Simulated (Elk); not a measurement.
**Band structure of HoAu**

```xyz
2
Lattice="3.5410 0.0000 0.0000 0.0000 3.5410 0.0000 0.0000 0.0000 3.5410" Properties=species:S:1:pos:R:3 pbc="T T T"
Ho    1.7705    1.7705    1.7705
Au    0.0000    0.0000    0.0000
```

Atom numbers follow the list: Ho1, Au2.

The geometry is COD entry 1510177, unchecked; take it as a test cell.

Where the f shell is localised, expect the real compound to differ from this run without U.

Runs of this kind can end on a higher state of the open shell or of the magnetic order, so this needn't be the ground state of the method.

No spin–orbit coupling, which matters for the heavy atoms here.

Computed with DFT, PBE, all-electron APW+lo, Dirac cores, scalar-relativistic bands (Elk 11.2.3 with local patches).

Numerical set-up: a Γ-centred 8×8×8 k mesh, Fermi–Dirac smearing of 0.0272 eV, R·Kmax = 8 on the mean sphere radius, lmax = 10, spin-polarised from start moments Ho1 up, ending with a cell moment of 3.62 μB; no run of a second program bears this one out, and levels, gaps and moments can depend on Elk's basis and start.

Points in fractions of the reciprocal vectors of this cell: Γ (0, 0, 0), X (0, 0.5, 0), M (0.5, 0.5, 0), R (0.5, 0.5, 0.5). The path runs Γ–X–M–Γ–R–X–R–M. Energies are in eV from the Fermi level; (×n) counts levels within 4 meV of each other, which need not be degenerate by symmetry.

Problem. Metal or insulator at this level of theory?

Solution. No gap opens: metallic or semimetallic.

Problem. Tabulate bands 26 to 31 of the spin-up channel, counted from the lowest band of the run, along the path.

Solution. 
| k (1/Å) | point | band 26 | band 27 | band 28 | band 29 | band 30 | band 31 |
| --- | --- | --- | --- | --- | --- | --- | --- |
| 0.00 | Γ | -1.95 | -1.87 | 1.65 | 1.66 | 5.94 | 5.95 |
| 0.15 |  | -1.94 | -1.86 | 1.59 | 1.64 | 5.02 | 5.03 |
| 0.30 |  | -1.92 | -1.84 | 1.42 | 1.44 | 4.05 | 4.06 |
| 0.44 |  | -1.90 | -1.82 | 0.70 | 1.19 | 3.25 | 3.25 |
| 0.59 |  | -1.87 | -1.79 | -0.46 | 0.95 | 2.64 | 2.64 |
| 0.74 |  | -1.85 | -1.77 | -1.58 | 0.76 | 2.26 | 2.26 |
| 0.89 | X | -1.93 | -1.83 | -1.75 | 0.69 | 2.13 | 2.14 |
| 1.04 |  | -1.94 | -1.85 | -1.77 | 0.84 | 2.11 | 2.30 |
| 1.18 |  | -1.97 | -1.87 | -1.81 | 1.23 | 2.01 | 2.74 |
| 1.33 |  | -1.90 | -1.86 | -1.54 | 1.75 | 1.75 | 3.37 |
| 1.48 |  | -1.92 | -1.88 | -0.64 | 1.34 | 2.17 | 4.08 |
| 1.63 |  | -1.93 | -1.90 | 0.22 | 0.88 | 2.22 | 4.69 |
| 1.77 | M | -1.94 | -1.89 | 0.67 | 0.68 | 2.08 | 4.94 |
| 1.92 |  | -1.94 | -1.90 | 0.37 | 0.74 | 2.25 | 4.69 |
| 2.07 |  | -1.92 | -1.90 | -0.01 | 0.91 | 2.34 | 4.15 |
| 2.22 |  | -1.92 | -1.87 | -0.04 | 1.12 | 2.22 | 3.62 |
| 2.36 |  | -1.91 | -1.84 | 0.33 | 1.31 | 2.08 | 3.33 |
| 2.51 |  | -1.91 | -1.83 | 0.93 | 1.46 | 2.18 | 3.39 |
| 2.66 |  | -1.92 | -1.85 | 1.36 | 1.56 | 2.90 | 3.82 |
| 2.81 |  | -1.92 | -1.86 | 1.55 | 1.63 | 4.15 | 4.57 |
| 2.96 |  | -1.94 | -1.87 | 1.64 | 1.66 | 5.51 | 5.55 |
| 3.03 | Γ | -1.95 | -1.87 | 1.65 | 1.66 | 5.94 | 5.95 |
| 3.10 |  | -1.97 | -1.87 | 1.64 | 1.65 | 5.44 | 5.75 |
| 3.25 |  | -1.97 | -1.85 | 1.59 | 1.61 | 4.04 | 5.10 |
| 3.39 |  | -1.95 | -1.83 | 1.54 | 1.55 | 2.85 | 4.41 |
| 3.54 |  | -1.96 | -1.81 | 1.50 | 1.51 | 2.14 | 3.77 |
| 3.69 |  | -1.96 | -1.83 | 1.38 | 1.39 | 2.01 | 3.37 |
| 3.83 |  | -1.96 | -1.87 | 1.00 | 1.00 | 2.39 | 3.44 |
| 3.98 |  | -1.96 | -1.90 | 0.41 | 0.41 | 3.02 | 3.93 |
| 4.13 |  | -1.96 | -1.89 | -0.23 | -0.23 | 3.30 | 4.67 |
| 4.27 |  | -1.97 | -1.84 | -0.82 | -0.80 | 2.39 | 5.56 |
| 4.42 |  | -1.98 | -1.65 | -1.25 | -1.25 | 1.22 | 6.52 |
| 4.57 | R | -1.96 | -1.43 | -1.42 | -1.42 | 0.65 | 7.27 |
| 4.71 |  | -1.96 | -1.62 | -1.31 | -1.22 | 1.24 | 6.33 |
| 4.86 |  | -1.97 | -1.78 | -1.07 | -0.73 | 2.49 | 5.20 |
| 5.01 |  | -1.97 | -1.83 | -0.90 | -0.12 | 3.96 | 4.13 |
| 5.16 |  | -1.95 | -1.84 | -1.02 | 0.52 | 3.15 | 4.51 |
| 5.30 |  | -1.94 | -1.85 | -1.47 | 1.11 | 2.28 | 4.17 |
| 5.45 |  | -1.97 | -1.91 | -1.82 | 1.55 | 1.60 | 3.33 |
| 5.60 |  | -1.95 | -1.88 | -1.79 | 1.02 | 1.94 | 2.61 |
| 5.75 |  | -1.93 | -1.86 | -1.76 | 0.73 | 2.11 | 2.19 |
| 5.82 | X | -1.93 | -1.83 | -1.75 | 0.69 | 2.13 | 2.14 |
| 7.08 | R | -1.96 | -1.43 | -1.42 | -1.42 | 0.65 | 7.27 |
| 7.21 |  | -1.99 | -1.55 | -1.33 | -1.31 | 1.17 | 6.15 |
| 7.35 |  | -1.99 | -1.69 | -1.05 | -1.04 | 2.32 | 4.85 |
| 7.48 |  | -1.98 | -1.78 | -0.64 | -0.63 | 3.75 | 3.76 |
| 7.62 |  | -1.94 | -1.84 | -0.15 | -0.14 | 2.94 | 5.30 |
| 7.76 |  | -1.93 | -1.88 | 0.32 | 0.32 | 2.39 | 5.35 |
| 7.89 |  | -1.94 | -1.89 | 0.63 | 0.63 | 2.11 | 4.99 |
| 7.96 | M | -1.94 | -1.89 | 0.67 | 0.68 | 2.08 | 4.94 |

Time and hardware: the Elk run behind this (2 atoms in its input) needed 5 min on one thread of Arm Neoverse V1. The command was `OMP_NUM_THREADS=1 elk`. The host was shared, so the time is rough.
